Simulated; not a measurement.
# CoCu$_{2}$SnS$_{4}$, several self-consistent solutions

```
CELL_PARAMETERS angstrom
-5.39560 5.39560 10.78900
2.69780 -2.69780 5.39450
2.69780 2.69780 -5.39450
ATOMIC_POSITIONS crystal
Co 0.00000 0.00000 0.00000
Cu 0.37500 0.25000 0.50000
Cu 0.12500 0.75000 0.50000
Sn 0.25000 0.50000 0.00000
S 0.18765 0.37530 0.48420
S 0.31235 0.10890 0.00000
S 0.44555 0.89110 0.51580
S 0.05445 0.62470 0.00000
Co 0.50000 0.00000 0.00000
Cu 0.87500 0.25000 0.50000
Cu 0.62500 0.75000 0.50000
Sn 0.75000 0.50000 0.00000
S 0.68765 0.37530 0.48420
S 0.81235 0.10890 0.00000
S 0.94555 0.89110 0.51580
S 0.55445 0.62470 0.00000
```

All energies were calculated with an electronic-structure code (PBE with U_eff = 3.3 eV on Co d (all-electron-ortho-atomic projectors); 420 eV; 3×6×6 Γ-centred mesh; fermi-dirac occupations of width 0.050 eV). The atoms are fixed and numbered as listed; spin is collinear, without spin-orbit coupling.

Different starts of the self-consistent cycle ended in different solutions. Their moments in μB:

```csv
state,Co1,Co9,other atoms together,size of the net moment a cell
A,2.35,-2.35,0.00,0.00
B,2.37,2.37,0.66,6.00
C,0.00,0.00,0.00,0.00
```

Site moments are taken in small spheres that don't touch (radius about 0.4 of the atom's shortest bond), so those of the magnetic atoms read low, and they needn't add up to the net moment. State C was run without spin polarisation.

**Question.** Rank the states by energy at zero smearing.

**Answer.** State A (antiparallel, compensated) is lowest; B (parallel moments) lies 2.3 meV above it, C (without moments) lies 262 meV above it, all counted an atom of the cell.

**Question.** Compare the parallel order B with the antiparallel order A.

**Answer.** Between B and A the moments keep their size (2.37 against 2.35 μB in the mean), so the difference mostly measures the exchange between the flipped sites: the antiparallel order gains 18 meV for each Co atom. The nearest flipped pair stands 5.40 Å apart. No flipped pair shares an anion, so the coupling runs over more than one atom.

**Question.** How much does the cell gain by forming moments?

**Answer.** 262 meV an atom of the cell, or 2097 meV for each Co atom, against state C, which has none. A run without spin would miss this and give wrong energies and forces. That state isn't the paramagnet, which keeps its moments, so this is no ordering energy, and a U raises it further by its penalty on part-filled orbitals.

The cell is that of a Crystallography Open Database entry, unchanged but doubled along one cell vector so that moments can oppose.

Caveats: only orders that fit this cell and collinear spins were tried, so the true order may need a larger cell or canted moments; atoms and cell are not relaxed, and each state would relax in its own way; the U is a value in common use, not computed for this crystal; the k mesh is coarse, so differences of a few meV are uncertain where a state is a metal; one start a pattern, so a lower state of the same pattern may exist.
